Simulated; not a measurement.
# HCl on several surfaces: where does it stick?

Plane-wave DFT, PBE+D3(BJ), scalar-relativistic PAW potentials, cutoff 420 eV, no spin-orbit coupling; no spin polarisation. One HCl on the relaxed slab of each surface, relaxed from 2 starts; the lowest end is kept. E_ads counts from the clean slab and the free molecule, negative is bound, no zero-point or thermal terms. A star marks a structure that wasn't matched here to a measured phase, so it may never have been made and needn't be stable; unstarred phases aren't always the most stable ones.

```tsv
surface	area per molecule (Å²)	slab thickness (Å)
AlN (P6_3mc)(100), top plane AlN	31	6.3
Mo (Im-3m)(110), top plane Mo	28	4.4
HfO₂ (P4_2/nmc)*(101), top plane O	45	4.7
TiO₂ (P4_2/mnm)(110), top plane O closed with OH	39	5.8
```

Problem. Order the surfaces by binding, and say what becomes of the molecule.

Solution.
| surface | E_ads (eV) | ends as | lowest atom over the slab (Å) |
| --- | --- | --- | --- |
| AlN (P6_3mc)(100), top plane AlN | -3.51 | Cl + H | 0.89 |
| Mo (Im-3m)(110), top plane Mo | -3.00 | Cl + H | 1.01 |
| HfO₂ (P4_2/nmc)*(101), top plane O | -1.43 | Cl + H | 0.96 |
| TiO₂ (P4_2/mnm)(110), top plane O closed with OH | -0.18 | one piece | 1.48 |

Problem. What does that mean for selective growth or etching at 600 K?

Solution. Where it stays in one piece the residence time is τ = 10⁻¹³ s × exp(−E_ads/k_BT): TiO₂ (P4_2/mnm)(110), top plane O closed with OH 10^-11 s. Where it came apart without a barrier in the relaxation, the energy is that of a reaction, and the way back is recombination. The spread of 3.33 eV between the strongest and the weakest surface is 64 k_BT, which favours AlN (P6_3mc)(100), top plane AlN. Selectivity in a process also hangs on barriers, coverage, defects and the groups that really cover the surface; few starts were tried, so lower ends can exist.

Spin-orbit coupling, left out, matters for the members with heavy elements. Slabs are thin, meshes coarse (errors of a tenth or two of an eV), and their faces ideal or simply closed, not reconstructed as in a reactor.

Cost: about 310 core-minutes for the runs cited, on Arm Neoverse V1, Intel Xeon Platinum 8259CL (Skylake/Cascade Lake), AMD EPYC 9R45 (Zen 5) (shared hosts).